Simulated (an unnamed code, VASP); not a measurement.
BP: VASP beside the unnamed code

```
B P
1.0
     2.36181    2.36181    0.00000
    -2.25851    2.25851    0.00000
     0.00000    0.00000    4.47207
B P
2 2
Direct
  0.00000 0.00000 0.99813
  0.50000 0.50000 0.49813
  0.50000 0.00000 0.75187
  0.00000 0.50000 0.25187
```

Change from the starting cell: uniaxial strain along a, b, c and atoms relaxed: +4.5 %.

Alike in both runs: functional PBEsol; k mesh 8 × 8 × 6; occupations gaussian, width 0.02 eV; no spin polarisation.

The unnamed code relaxed the structure, and its values are those at the end. VASP's run is a single point on that final structure, the one shown.

|  | VASP | unnamed code |
| --- | --- | --- |
| version | VASP 6.6.1 | unnamed code |
| potentials or method | VASP PAW PBE potentials, release 64 (B, P) | scalar-relativistic, plane waves, PAW |
| plane-wave cutoff (eV) | 520 | 420 |
| valence electrons in the cell | 16 | 16 |

```tsv
	VASP	unnamed code	unnamed code less VASP
gap on the k mesh at the Fermi level (eV)	0.50	0.51	+0.007
least direct gap on the mesh (eV)	0.50	0.51	+0.007
pressure (GPa)	-4.9	-5.1	-0.11
```

Caveats: the PAW data sets were made with another functional, which shifts forces and pressure a little (VASP). A k mesh can miss the band edges.

How long it took:

|  | VASP | unnamed code |
| --- | --- | --- |
| wall time | not given | 30 s |
| run on | 1 core | 1 thread |
| processor | AMD EPYC 9R45 (Zen 5) | Intel Xeon 6975P-C (Granite Rapids) |
| launch command | `mpirun -np 1 vasp_std > vasp.out` | `dft run input.yaml --threads 1 --pin off --max-ram 2560MiB --backend cpu --events-out ev --progress --plain --runs-dir out` |

Each run was timed once on a host shared with other jobs, which can slow it. The unnamed code's time covers its whole relaxation, of 7 steps. The unnamed code was a development build. These times show the scale of the cost.
